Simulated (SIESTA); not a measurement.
Runs of SIESTA 5.4.2 on Zr2Zn. The cell holds a slab with vacuum, 6 atoms: a = 3.287 Å, b = 3.287 Å, c = 24.211 Å, α = 90.00°, β = 90.00°, γ = 90.00°. 

```tsv
potentials or basis	gap on the mesh (eV)	largest force (eV/Å)	work function (eV)
SPMS 1.0 (PBE files) or PseudoDojo by element, DZP (energy shift 0.003 Ry; two zetas on semicore shells)	none	0.43	3.19
PseudoDojo 0.4 standard (PBE files), DZP (energy shift 0.003 Ry; two zetas on semicore shells)	none	0.51	3.51
SG15 1.2 (PBE files) or PseudoDojo by element, DZP (energy shift 0.003 Ry; two zetas on semicore shells)	none	0.51	(a)
PseudoDojo 0.4 stringent (PBE files), DZP (energy shift 0.003 Ry; two zetas on semicore shells)	none	0.51	3.51
unnamed code (PBE files), DZP (energy shift 0.003 Ry; two zetas on semicore shells)	none	(b)	3.50
PseudoDojo 0.5 standard (PBE files), DZP (energy shift 0.003 Ry; two zetas on semicore shells)	none	0.51	3.51
```

Alike in all rows: task single point; level PBE; no spin polarisation; cell as given; k mesh 8 × 8 × 1; smearing fermi-dirac 0.05 eV; grid cutoff 800 Ry; energy shift 0.003 Ry.

Estimate the missing entries.

(a) 2.78; (b) 0.52.

Caveats: the basis of atomic orbitals isn't converged, which shifts pressures, moduli and gaps; the valence orbitals were made in a potential fitted to the semicore shell under them, which widens gaps by tenths of an eV or more (some runs).

A k mesh can miss the band edges, and the runs leave out spin-orbit coupling on Zr.

A gap of «none» marks a metal or a gap under the smearing width.

Cost: 6 timed runs behind this (PBE single point; inputs of 6 atoms) took 3 to 4.2 min of wall time each (median 4 min), on one thread of Arm Neoverse V2. Launch command of the longest: `siesta < Zr2Zn.fdf > Zr2Zn.out 2>&1`. The hosts were shared with other jobs.
